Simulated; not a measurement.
# BiF3 (Fm-3m)

Computed with an electronic-structure code, DFT PBE+D3(BJ), scalar-relativistic, plane waves, PAW.

Cutoff 420 eV; k points 8×8×8 on the computed 4-atom cell (Γ-centred); Gaussian smearing, width 0.02 eV; no spin polarisation.

The structure is relaxed at this level of theory with its symmetry kept.

It takes space group Fm-3m (No. 225, cubic). The conventional cell has a = 5.751 Å, b = 5.751 Å, c = 5.751 Å, α = 90.00°, β = 90.00°, γ = 90.00°. Bi (site symmetry m-3m) is surrounded by 8 F at 2.49 Å. F (site symmetry m-3m) has 8 F at 2.49 Å as nearest neighbours. F (site symmetry -43m) has 4 Bi at 2.49 Å and 4 F at 2.49 Å as nearest neighbours.

```json
{
 "Volume per atom": "11.89 Å³",
 "Kohn–Sham band gap": "4.06 eV",
 "Löwdin character of the top 1 eV of the valence band": "F 2p 96 %",
 "Löwdin character of the lowest 1 eV of the conduction band": "Bi 6p 73 %, F 2p 15 %, F 2s 8 %",
 "Bader charges (e)": "Bi (1 in the cell) 2.23, F (1 in the cell) -0.76, F (2 in the cell) -0.74"
}
```

Spin-orbit coupling is left out, which matters for the bands of heavy elements.

Timing: a run of the PBE+D3(BJ) single point behind this (4 atoms in its input) took 23 s of wall time on one thread of Arm Neoverse V2. Command: `dft run input.yaml --threads 1 --pin off --max-ram 2560MiB --backend cpu --events-out ev --progress --plain --runs-dir out`. The host was shared, so the time is rough. The program was a development build.
